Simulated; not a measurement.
# SnP: how much relativity matters

Aim: hold the cell of SnP and change the physics step by step: no relativity; spin-orbit coupling on, functional pbe; inner shells corrected to Dirac's equation.

Computed with an electronic-structure code (DFT, at the level named in each step, unless a step's input says otherwise).

**1. The starting structure**

It takes space group I4mm (No. 107, tetragonal). The conventional cell has a = 3.841 Å, b = 3.841 Å, c = 6.070 Å, α = 90.00°, β = 90.00°, γ = 90.00°. Sn (site symmetry 4mm) has 5 P at 2.61 to 2.75 Å as nearest neighbours. Around P (site symmetry 4mm) lie 5 Sn at 2.61 to 2.75 Å.

As a file:

```
Sn P
1.0
    -1.92034    1.92034    3.03504
     1.92034   -1.92034    3.03504
     1.92034    1.92034   -3.03504
Sn P
1 1
Cartesian
  0.0000 0.0000 0.0037
  0.0000 0.0000 3.4684
```

Structure from a Materials Project entry, not relaxed further.

Atoms are numbered in the order of the input: Sn1, P2.

**2. No relativity, r²SCAN, LAPW**

Contents of input.yaml:

```yaml
crystal:
  lattice:
    - [-1.9203422812, 1.9203422812, 3.0350411077]
    - [1.9203422812, -1.9203422812, 3.0350411077]
    - [1.9203422812, 1.9203422812, -3.0350411077]
  atoms:
    - { symbol: Sn, position: [0.0006089, 0.0006089, 0.0] }
    - { symbol: P, position: [0.5713921, 0.5713921, 0.0] }
kpoints:
  mp_grid: { grid: [12, 12, 12] }
  band_path:
    path:
      - [0.0, 0.0, 0.0]
      - [0.0, 0.0, 0.5]
      - [0.25, 0.25, 0.25]
      - [0.0, 0.5, 0.0]
      - [0.0, 0.0, 0.0]
      - [0.5, 0.5, -0.5]
      - [0.3500848037, 0.6499151963, -0.3500848037]
      - [-0.3500848037, 0.3500848037, 0.3500848037]
      - [0.0, 0.0, 0.0]
    npoints: 5
scf:
  occupations: { method: fermi_dirac, width: 0.08 }
hamiltonian:
  xc: r2scan
  pseudopotentials:
    kind: all_electron
    lapw: { basis_error: 0.0005 }
    relativity: none
output:
  forces: true
  stress: true
  eigenvalues: true
```

**3. Spin-orbit coupling on, PBE, LAPW**

input.yaml, as its differences from that of step 2:

```diff
@@ -25,7 +25,4 @@
 hamiltonian:
-  xc: r2scan
-  pseudopotentials:
-    kind: all_electron
-    lapw: { basis_error: 0.0005 }
-    relativity: none
+  xc: pbe
+  pseudopotentials: { kind: all_electron, lapw: { basis_error: 0.0005 } }
 output:
@@ -34 +31,4 @@
   eigenvalues: true
+magnetization:
+  noncollinear: true
+  spin_orbit: true
```

**4. Spin-orbit coupling on, PBE, PAW**

input.yaml, as its differences from that of step 3:

```diff
@@ -26,3 +26,3 @@
   xc: pbe
-  pseudopotentials: { kind: all_electron, lapw: { basis_error: 0.0005 } }
+  pseudopotentials: { kind: paw_fr }
 output:
@@ -31,2 +31,3 @@
   eigenvalues: true
+  efg: { contact_densities: true }
 magnetization:
```

**5. Inner shells corrected to Dirac's equation, r²SCAN, LAPW**

Contents of input.yaml:

```yaml
crystal:
  lattice:
    - [-1.9203422812, 1.9203422812, 3.0350411077]
    - [1.9203422812, -1.9203422812, 3.0350411077]
    - [1.9203422812, 1.9203422812, -3.0350411077]
  atoms:
    - { symbol: Sn, position: [0.0006089, 0.0006089, 0.0] }
    - { symbol: P, position: [0.5713921, 0.5713921, 0.0] }
kpoints:
  mp_grid: { grid: [12, 12, 12] }
scf:
  occupations: { method: fermi_dirac, width: 0.08 }
hamiltonian:
  xc: r2scan
  pseudopotentials:
    kind: all_electron
    lapw: { basis_error: 0.0005 }
    dirac_shells: { Sn: ["3p", "3d"] }
output:
  forces: true
  stress: true
  eigenvalues: true
```

(Steps that only read results are left out.)

Q: Predict the outcome of this session. Wanted: pressure, no relativity, r²SCAN, LAPW; pressure, spin-orbit coupling on, PBE, LAPW; pressure, inner shells corrected to Dirac's equation, r²SCAN, LAPW.

The runs gave:

| quantity | value |
| --- | --- |
| pressure, no relativity, r²SCAN, LAPW | -0.11 GPa |
| pressure, spin-orbit coupling on, PBE, LAPW | 1.40 GPa |
| pressure, inner shells corrected to Dirac's equation, r²SCAN, LAPW | -0.15 GPa |

The spin-orbit runs use PBE, the others r²SCAN, so they don't compare across. Going from no relativity to the scalar-relativistic run with inner shells corrected to Dirac's equation moves the pressure by -0.04 GPa; the heaviest element has Z = 50. With spin-orbit coupling, PAW lies less than 0.01 GPa from LAPW in pressure.

Cost: 4 timed runs behind this (inputs of 2 atoms) took 62 s to 5.8 min of wall time each, on one thread (processor not recorded). The program was a development build.
